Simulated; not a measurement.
EuMg2Bi2:

```
Bi Eu Mg
1.0
     4.77160    0.00000    0.00000
    -2.38580    4.13233    0.00000
     0.00000    0.00000    7.83650
Bi Eu Mg
2 1 2
Direct
  0.33333 0.66667 0.75008
  0.66667 0.33333 0.24992
  0.00000 0.00000 0.00000
  0.33333 0.66667 0.37240
  0.66667 0.33333 0.62760
```

| Quantity | Value |
| --- | --- |
| Program | unnamed code |
| Task | relaxation of cell and atoms |
| Functional | PBEsol |
| Dispersion | D3(BJ) |
| Potentials or basis | built-in PAW |
| Cutoff | 420 eV (not typed: the program's choice for these potentials) |
| k mesh | 7 × 7 × 4 |
| Occupations | fermi-dirac, width 0.05 eV |
| Spin | collinear spin, ferromagnetic start |
| Starting moments | [0.0, 0.0, 7.0, 0.0, 0.0] μB |

At the start: volume 30.90 Å³/atom.

Task: How do energy, volume and symmetry change on relaxing?

Result: It ends after 5 steps and the volume is 28.69 Å³/atom (-7.2 %); space group P-3m1 (No. 164, to 0.05 Å); moment 7.00 μB per cell.

The path:
```csv
step,energy change (eV),largest force (eV/Å),volume (Å³)
1,0.0000,0.2123,154.52
2,-0.1096,0.1386,142.96
3,-0.1153,0.0762,143.01
4,-0.1165,0.0006,143.43
5,-0.1141,0.0007,143.43
```

Final structure:
```
Bi Eu Mg
1.0
     4.70013    0.00000    0.00000
    -2.35007    4.07043    0.00000
     0.00000    0.00000    7.49717
Bi Eu Mg
2 1 2
Direct
  0.33333 0.66667 0.75946
  0.66667 0.33333 0.24054
  0.00000 0.00000 0.00000
  0.33333 0.66667 0.36884
  0.66667 0.33333 0.63116
```

Caveat: the plane-wave basis is chosen anew once the cell has moved, so the energies of steps on either side of that aren't comparable; without U or exact exchange the f levels are misplaced, which can shift volumes; the PAW data sets come from PBE, with cores solved anew for the run's functional, which leaves a small shift of forces and pressure.

The PBEsol+D3(BJ) cell relaxation behind this (5 atoms in its input) took 50 s of wall time on 2 threads of Intel Xeon Platinum 8488C (Sapphire Rapids), with a peak memory of 0.7 GiB. The command was `dft run input.yaml --threads 2 --pin off --max-ram 5632MiB --backend cpu --events-out ev --progress --plain --runs-dir out`. The host was shared, and the program was a development build.
